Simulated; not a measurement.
**SiRu: the effect of functional**

SiRu:

```
Ru Si
1.0
     2.87671    0.00000    0.00000
     0.00000    2.87671    0.00000
     0.00000    0.00000    2.87671
Ru Si
1 1
Direct
  0.00000 0.00000 0.00000
  0.50000 0.50000 0.50000
```

The cell comes from a database or a generator and needn't be the stable form of this composition.

The cell isn't the ideal one: volume scaled by 0.96.

Alike in all runs:

| Quantity | Value |
| --- | --- |
| Program | unnamed code |
| Task | single point |
| Potentials or basis | all-electron LAPW, scalar-relativistic |
| Cutoff | 258 eV (chosen from the basis error) |
| Basis error allowed | 0.001 eV/atom |
| k mesh | 9 × 9 × 9 |
| Occupations | fermi-dirac, width 0.05 eV |
| Spin | no spin polarisation |

Question: One run gave: pressure 10.7 GPa. Which functional did it use?
A. r2SCAN
B. PBEsol
C. LDA

Answer: B.

| functional | pressure (GPa) |
| --- | --- |
| LDA | 5.7 |
| PBEsol | 10.7 |
| r2SCAN | 12.0 |

Wall-clock times with 2 atoms in the input: PBEsol single point, 15 s; LDA single point, 17 s; r2SCAN single point, 21 s. They ran on one thread of Intel Xeon at 2.5 GHz (Skylake/Cascade Lake). This isn't a like-for-like benchmark. The hosts were shared, and the program was a development build.
